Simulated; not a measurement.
## LiScB4H16 — field gradients at the nuclei

The cell is a computed structure from the Materials Project (it need not be an observed phase).

Space group Ccc2 (No. 37); a = 8.4824, b = 8.8148, c = 11.6431 Å.

| site | Wyckoff | site symmetry | x | y | z |
| --- | --- | --- | --- | --- | --- |
| Li | 4a | ..2 | 0.0000 | 0.0000 | 0.5579 |
| Sc | 4b | ..2 | 0.5000 | 0.0000 | 0.7655 |
| B5 | 8d | 1 | 0.7346 | 0.0135 | 0.1381 |
| B7 | 8d | 1 | 0.4957 | 0.7774 | 0.3662 |
| H13 | 8d | 1 | 0.7423 | 0.0173 | 0.2445 |
| H15 | 8d | 1 | 0.4661 | 0.7556 | 0.2631 |
| H21 | 8d | 1 | 0.7589 | 0.8856 | 0.1035 |
| H23 | 8d | 1 | 0.6242 | 0.8459 | 0.3684 |
| H29 | 8d | 1 | 0.8228 | 0.1119 | 0.1027 |
| H31 | 8d | 1 | 0.5003 | 0.6626 | 0.4215 |
| H37 | 8d | 1 | 0.6027 | 0.0544 | 0.1056 |
| H39 | 8d | 1 | 0.3953 | 0.8687 | 0.4016 |

One atom of each set is listed; the run and its k-mesh use a cell of 44 atoms with edges of 6.12, 6.12, 11.64 Å.

Level of theory: DFT, PBE, plane waves and PAW, scalar-relativistic, 420 eV cutoff, Γ-centred 5×5×3 k-points, Fermi–Dirac smearing 0.02 eV.

V_zz is the principal component of the electric field gradient with the largest magnitude, η = (V_xx − V_yy)/V_zz and C_Q = eQV_zz/h.

⁶Li: I = 1, Q = -0.8080 mb; ⁴⁵Sc: I = 7/2, Q = -220.0 mb; 10B: I = 3, Q = 84.59 mb; ²H: I = 1, Q = 2.858 mb. Nuclear quadrupole moments: year-2017 set (Pyykkö).

| site | atoms | first shell | V_zz (10²¹ V/m²) | η | C_Q (MHz) |
| --- | --- | --- | --- | --- | --- |
| Li | 2 | 6 H at 1.87–2.34 Å | -0.23 | 0.08 | 0.004 |
| Sc | 2 | 10 H at 2.08–2.17 Å | -1.57 | 0.54 | 8.33 |
| B5 | 4 | 4 H at 1.21–1.24 Å | -0.67 | 0.65 | -1.37 |
| B7 | 4 | 4 H at 1.20–1.25 Å, 1 Sc at 2.29 Å | -0.66 | 0.35 | -1.36 |
| H13 | 4 | 1 B at 1.24 Å; also 1 Sc at 2.08 Å | 1.57 | 0.32 | 0.108 |
| H15 | 4 | 1 B at 1.24 Å | 1.56 | 0.23 | 0.108 |
| H21 | 4 | 1 B at 1.21 Å | 1.82 | 0.05 | 0.126 |
| H23 | 4 | 1 B at 1.25 Å; also 1 Sc at 2.10 Å | 1.50 | 0.29 | 0.104 |
| H29 | 4 | 1 B at 1.22 Å; also 1 Li at 1.87 Å | 1.81 | 0.14 | 0.125 |
| H31 | 4 | 1 B at 1.20 Å | 2.19 | 0.01 | 0.151 |
| H37 | 4 | 1 B at 1.24 Å | 1.61 | 0.28 | 0.111 |
| H39 | 4 | 1 B at 1.24 Å | 1.54 | 0.23 | 0.107 |

At H13, H15, H21, H23, H29 and H31 and others V_zz points along its bond to B (within 6°) in each case.

With these PAW files V_zz is typically within 2 to 3 % of all-electron values, but misses above 10 % occur on Li. The lattice is static: at room temperature BH₄ may turn and average the couplings of its hydrogen.

The run behind this (44 atoms in its input) took 1.8 min of wall time on one thread of Arm Neoverse V1. Launch command: `dft run input.yaml --threads 1 --pin off --max-ram 2560MiB --backend cpu --events-out ev --progress --plain --runs-dir out`. The host was shared, so the time is rough. The program was a development build.
